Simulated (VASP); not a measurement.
# LaH2 (Fm-3m) in VASP: equation of state

Aim: energy against volume of LaH2 in PBE, for its equilibrium volume and stiffness.

All numbers are computed with VASP 6.6.1; they aren't measurements. Logs are shortened: lines on timing, memory, paths and dates and some standing lists are left out, and cuts for length are marked.

## 1. Starting point

It takes space group Fm-3m (No. 225, cubic). The conventional cell has a = 5.667 Å, b = 5.667 Å, c = 5.667 Å, α = 90.00°, β = 90.00°, γ = 90.00°. Around La (site symmetry m-3m) lie 8 H at 2.45 Å. Around H (site symmetry -43m) lie 4 La at 2.45 Å.

## 2. Equation of state, PBE, 14.26 Å³/atom (volume scaled by 0.94)

INCAR

```
ALGO = Normal
EDIFF = 1E-7
ENCUT = 520
GGA = PE
ISIF = 2
ISMEAR = -1
LASPH = T
LCHARG = F
LREAL = F
LWAVE = F
NBANDS = 14
NELM = 60
PREC = Accurate
SIGMA = 0.05
```

KPOINTS

```
k-points
0
Gamma
  8 8 8
```

POSCAR

```
LaH2
1.0
    0.0000000000      2.7756572390      2.7756572390
    2.7756572390      0.0000000000      2.7756572390
    2.7756572390      2.7756572390      0.0000000000
La H
1 2
Direct
    0.0000000000      0.0000000000      0.0000000000
    0.7500000000      0.7500000000      0.7500000000
    0.2500000000      0.2500000000      0.2500000000
```

Potentials or basis: VASP PAW PBE potentials, release 64 (La, H).

On the command line:

```bash
cat potpaw_PBE.64/La/POTCAR potpaw_PBE.64/H/POTCAR > POTCAR
mpirun -np 1 vasp_std > vasp.out
```

OUTCAR:

```text
EDIFF = 1E-7
   ENCUT = 520
   GGA = PE
   ISIF = 2
   ISMEAR = -1
   LASPH = T
   LREAL = F
   NELM = 60
   PREC = Accurate

 ion  position               nearest neighbor table
   1  0.000  0.000  0.000-
   2  0.750  0.750  0.750-
   3  0.250  0.250  0.250-

  LATTYP: Found a face centered cubic cell.
 ALAT       =     5.5513144780

  Lattice vectors:

 A1 = (   0.0000000000,   2.7756572390,   2.7756572390)
 A2 = (   2.7756572390,   0.0000000000,   2.7756572390)
 A3 = (   2.7756572390,   2.7756572390,   0.0000000000)

Analysis of symmetry for initial positions (statically):
=====================================================================
 Subroutine PRICEL returns:
 Original cell was already a primitive cell.

 Routine SETGRP: Setting up the symmetry group for a
 face centered cubic supercell.

 Subroutine GETGRP returns: Found 48 space group operations
 (whereof 48 operations were pure point group operations)
 out of a pool of 48 trial point group operations.

The static configuration has the point symmetry O_h .

Analysis of symmetry for dynamics (positions and initial velocities):
=====================================================================
 Subroutine PRICEL returns:
 Original cell was already a primitive cell.

 Routine SETGRP: Setting up the symmetry group for a
 face centered cubic supercell.

 Subroutine GETGRP returns: Found 48 space group operations
 (whereof 48 operations were pure point group operations)
 out of a pool of 48 trial point group operations.

The dynamic configuration has the point symmetry O_h .

 Subroutine INISYM returns: Found 48 space group operations
 (whereof 48 operations are pure point group operations),
 and found     1 'primitive' translations

----------------------------------------------------------------------------------------

                                     Primitive cell

  volume of cell :      42.7688

  direct lattice vectors                    reciprocal lattice vectors
     0.000000000  2.775657239  2.775657239    -0.180137516  0.180137516  0.180137516
     2.775657239  0.000000000  2.775657239     0.180137516 -0.180137516  0.180137516
     2.775657239  2.775657239  0.000000000     0.180137516  0.180137516 -0.180137516

  length of vectors
     3.925372112  3.925372112  3.925372112     0.312007330  0.312007330  0.312007330

  position of ions in fractional coordinates (direct lattice)
     0.000000000  0.000000000  0.000000000
     0.750000000  0.750000000  0.750000000
     0.250000000  0.250000000  0.250000000

  ion indices of the primitive-cell ions
   primitive index   ion index
                 1           1
                 2           2
                 3           3

----------------------------------------------------------------------------------------

 KPOINTS: k-points

Automatic generation of k-mesh.
 Grid dimensions read from file:
 generate k-points for:    8    8    8

 Generating k-lattice:

  Cartesian coordinates                     Fractional coordinates (reciprocal lattice)
    -0.022517189  0.022517189  0.022517189     0.125000000  0.000000000  0.000000000
     0.022517189 -0.022517189  0.022517189     0.000000000  0.125000000  0.000000000
     0.022517189  0.022517189 -0.022517189     0.000000000  0.000000000  0.125000000

  Length of vectors
     0.039000916  0.039000916  0.039000916

  Shift w.r.t. Gamma in fractional coordinates (k-lattice)
     0.000000000  0.000000000  0.000000000

 Subroutine IBZKPT returns following result:
 ===========================================

 Found     29 irreducible k-points:

 Following reciprocal coordinates:
            Coordinates               Weight
  0.000000  0.000000  0.000000      1.000000
  0.125000  0.000000  0.000000      8.000000
  0.250000  0.000000  0.000000      8.000000
  0.375000  0.000000  0.000000      8.000000
  0.500000  0.000000  0.000000      4.000000
  0.125000  0.125000  0.000000      6.000000
[... 21 lines left out ...]
 -0.375000  0.500000  0.125000     12.000000
 -0.250000  0.500000  0.250000      6.000000
   k-points           NKPTS =     29   k-points in BZ     NKDIM =     29   number of bands    NBANDS=     14
   number of dos      NEDOS =    301   number of ions     NIONS =      3
   total plane-waves  NPLWV =  27000
   dimension x,y,z NGX =    30 NGY =   30 NGZ =   30
   dimension x,y,z NGXF=    60 NGYF=   60 NGZF=   60
   ions per type =               1   2
   NGX,Y,Z   is equivalent  to a cutoff of  12.71, 12.71, 12.71 a.u.
   NGXF,Y,Z  is equivalent  to a cutoff of  25.41, 25.41, 25.41 a.u.
 SYSTEM =  unknown system
   PREC   = accura    normal or accurate (medium, high low for compatibility)
   ISTART =      0    job   : 0-new  1-cont  2-samecut
   ICHARG =      2    charge: 1-file 2-atom 10-const
   ISPIN  =      1    spin polarized calculation?
   LNONCOLLINEAR =      F non collinear calculations
   LSORBIT =      F    spin-orbit coupling
   LASPH  =      T    aspherical Exc in radial PAW
   ENCUT  =  520.0 eV  38.22 Ry    6.18 a.u.   7.30  7.30  7.30*2*pi/ulx,y,z
   NELM   =     60;   NELMIN=  2; NELMDL= -5     # of ELM steps
   EDIFF  = 0.1E-06   stopping-criterion for ELM
   LREAL  =      F    real-space projection
   EDIFFG = 0.1E-05   stopping-criterion for IOM
   NSW    =      0    number of steps for IOM
   IBRION =     -1    ionic relax: 0-MD 1-quasi-New 2-CG
   NFREE  =      0    steps in history (QN), initial steepest desc. (CG)
   ISIF   =      2    stress and relaxation
   ISYM   =      2    0-nonsym 1-usesym 2-fastsym
   POTIM  = 0.5000    time-step for ionic-motion
   TEBEG  =    0.0;   TEEND  =   0.0 temperature during run
   PSTRESS=    0.0 pullay stress
   NELECT =      13.0000    total number of electrons
   NUPDOWN=      -1.0000    fix difference up-down
   EMIN   =  10.00;   EMAX   =-10.00  energy-range for DOS
   EFERMI =   0.00;   METHOD = LEGACY
   ISMEAR =    -1;   SIGMA  =   0.05  broadening in eV -4-tet -1-fermi 0-gaus
   EFERMI_NEDOS =   21; number of points for ismear=-14 and -15
   IALGO  =     38    algorithm
   IMIX   =      4    mixing-type and parameters
     AMIX     =   0.40;   BMIX     =  1.00
     AMIX_MAG =   1.60;   BMIX_MAG =  1.00
  volume/ion in A,a.u.               =      14.26        96.21
  Fermi-wavevector in a.u.,A,eV,Ry     =   1.100728  2.080075 16.484855  1.211603
  Thomas-Fermi vector in A             =   2.237144
   LORBIT       =      0    0 simple, 1 ext, 2 COOP (PROOUT), +10 PAW based schemes
   GGA     = PE    functional components
   LHFCALC =     F    Hartree Fock is set to
   AEXX    =    0.0000 exact exchange contribution
   IVDW    =     0    specifies the selected vdW correction
   LEPSILON=     F    determine dielectric tensor
   LRPA    =     F    only Hartree local field effects (RPA)
 non-spin polarized calculation
  energy-cutoff  :      520.00
  volume of cell :       42.77
 maximum number of plane-waves:      1174
 NGX is ok and might be reduce to    30
   NGX = 15   NGY = 15   NGZ = 15

 number of electron      12.9999999 magnetization

 Free energy of the ion-electron system (eV)
  ---------------------------------------------------
  ext. energy  EPLUGINS =         0.00000000
  ---------------------------------------------------
  free energy    TOTEN  =       -13.53021967 eV

  energy without entropy =      -13.51899333  energy(sigma->0) =      -13.52460650

 E-fermi :   6.8729     XC(G=0):  -9.6377

 val. band max:        6.8687629764   @ k =  -0.3750   0.2500   0.1250
 cond. band min:       6.9097360939   @ k =   0.5000   0.2500   0.1250
 fundamental gap:      0.0409731175
 Fermi energy:         6.8728950894

 k-point     1 :       0.0000    0.0000    0.0000
  band No.  band energies     occupation
      1     -25.7900      2.00000
      2      -9.0079      2.00000
      3      -9.0079      2.00000
      4      -9.0079      2.00000
      5       0.5103      2.00000
      6       4.5081      2.00000
      7       7.9675      0.00000
      8       7.9675      0.00000
      9       7.9675      0.00000
     10       8.8593      0.00000
     11       8.8593      0.00000
     12       8.8593      0.00000
     13       9.3839      0.00000
     14       9.3839      0.00000

 k-point     2 :       0.1250    0.0000    0.0000
  band No.  band energies     occupation
      1     -25.7715      2.00000
      2      -9.1965      2.00000
      3      -9.0275      2.00000
      4      -9.0275      2.00000
      5       0.8653      2.00000
      6       4.0341      2.00000
      7       8.0782      0.00000
      8       8.0782      0.00000
      9       8.4394      0.00000
     10       8.8328      0.00000
     11       8.8461      0.00000
     12       8.8461      0.00000
     13       9.3862      0.00000
     14       9.3911      0.00000

 k-point     3 :       0.2500    0.0000    0.0000
  band No.  band energies     occupation
      1     -25.7262      2.00000
      2      -9.6159      2.00000
      3      -9.0743      2.00000
      4      -9.0743      2.00000
      5       1.5366      2.00000
      6       3.5614      2.00000
      7       8.1905      0.00000
      8       8.1905      0.00000
      9       8.4909      0.00000
     10       8.8351      0.00000
     11       8.8351      0.00000
     12       9.1174      0.00000
     13       9.3564      0.00000
     14       9.3633      0.00000

 k-point     4 :       0.3750    0.0000    0.0000
  band No.  band energies     occupation
      1     -25.6802      2.00000
      2      -9.9959      2.00000
      3      -9.1202      2.00000
      4      -9.1202      2.00000
      5       1.6489      2.00000
      6       4.0229      2.00000
      7       8.0876      0.00000
      8       8.0876      0.00000
      9       8.3877      0.00000
     10       8.8649      0.00000
     11       8.8649      0.00000
     12       9.2697      0.00000
     13       9.2975      0.00000
     14       9.2978      0.00000

 k-point     5 :       0.5000    0.0000    0.0000
  band No.  band energies     occupation
      1     -25.6609      2.00000
      2     -10.1442      2.00000
      3      -9.1390      2.00000
      4      -9.1390      2.00000
      5       1.5618      2.00000
      6       4.4415      2.00000
      7       8.0084      0.00000
      8       8.0084      0.00000
      9       8.4028      0.00000
     10       8.8805      0.00000
     11       8.8805      0.00000
[... 361 lines left out ...]
 k-point    27 :      -0.2500    0.3750    0.1250
  band No.  band energies     occupation
      1     -25.6308      2.00000
      2      -9.8311      2.00000
      3      -9.6913      2.00000
      4      -9.2692      2.00000
      5       2.9655      2.00000
      6       3.1481      2.00000
      7       6.5661      1.99568
      8       8.4321      0.00000
      9       8.8460      0.00000
     10       8.8766      0.00000
     11       9.1931      0.00000
     12       9.2333      0.00000
     13       9.2489      0.00000
     14       9.2942      0.00000

 k-point    28 :      -0.3750    0.5000    0.1250
  band No.  band energies     occupation
      1     -25.6183      2.00000
      2     -10.0295      2.00000
      3      -9.4884      2.00000
      4      -9.3727      2.00000
      5       2.2683      2.00000
      6       4.0808      2.00000
      7       5.6273      2.00000
      8       8.7066      0.00000
      9       8.9140      0.00000
     10       8.9501      0.00000
     11       9.1938      0.00000
     12       9.2250      0.00000
     13       9.2270      0.00000
     14       9.4108      0.00000

 k-point    29 :      -0.2500    0.5000    0.2500
  band No.  band energies     occupation
      1     -25.6181      2.00000
      2      -9.7706      2.00000
      3      -9.7706      2.00000
      4      -9.3821      2.00000
      5       3.1476      2.00000
      6       3.1476      2.00000
      7       6.2591      1.99999
      8       8.2201      0.00000
      9       8.9220      0.00000
     10       8.9220      0.00000
     11       9.1925      0.00000
     12       9.2516      0.00000
     13       9.2884      0.00000
     14       9.2884      0.00000

------------------------ aborting loop because EDIFF is reached ----------------------------------------

  FORCE on cell =-STRESS in cart. coord.  units (eV):
  Direction    XX          YY          ZZ          XY          YZ          ZX
  --------------------------------------------------------------------------------------
  -------------------------------------------------------------------------------------
  Total        1.0424218      1.0424218      1.0424218     -0.0000000     -0.0000000      0.0000000
  in kB       39.0504958     39.0504958     39.0504958     -0.0000000     -0.0000000      0.0000000
  external PRESSURE =      39.0504958 kB  Pullay stress =       0.0000000 kB

 VOLUME and BASIS-vectors are now :
 -----------------------------------------------------------------------------
  energy-cutoff  :      520.00
  volume of cell :       42.77
      direct lattice vectors                 reciprocal lattice vectors
     0.000000000  2.775657239  2.775657239    -0.180137516  0.180137516  0.180137516
     2.775657239  0.000000000  2.775657239     0.180137516 -0.180137516  0.180137516
     2.775657239  2.775657239  0.000000000     0.180137516  0.180137516 -0.180137516

 POSITION                                       TOTAL-FORCE (eV/Angst)
 -----------------------------------------------------------------------------------
      0.00000      0.00000      0.00000        -0.000000      0.000000     -0.000000
      4.16349      4.16349      4.16349         0.000000      0.000000     -0.000000
      1.38783      1.38783      1.38783        -0.000000     -0.000000      0.000000
 -----------------------------------------------------------------------------------
    total drift:                                0.000000     -0.000000     -0.000000

  FREE ENERGIE OF THE ION-ELECTRON SYSTEM (eV)
  ---------------------------------------------------
  free  energy   TOTEN  =       -13.5302196739 eV

  energy  without entropy=      -13.5189933315  energy(sigma->0) =      -13.52460650
```

Wall time 30 s (1 thread of Intel Xeon Platinum 8488C (Sapphire Rapids), shared host); peak memory 0.18 GiB.

Results:

| Item | Value |
| --- | --- |
| Free energy | -13.5302 eV |
| Pressure | 3.9 GPa |
| Band gap on the k mesh | none (metal or under the smearing width) |

(Continued in part 2 of 2.)
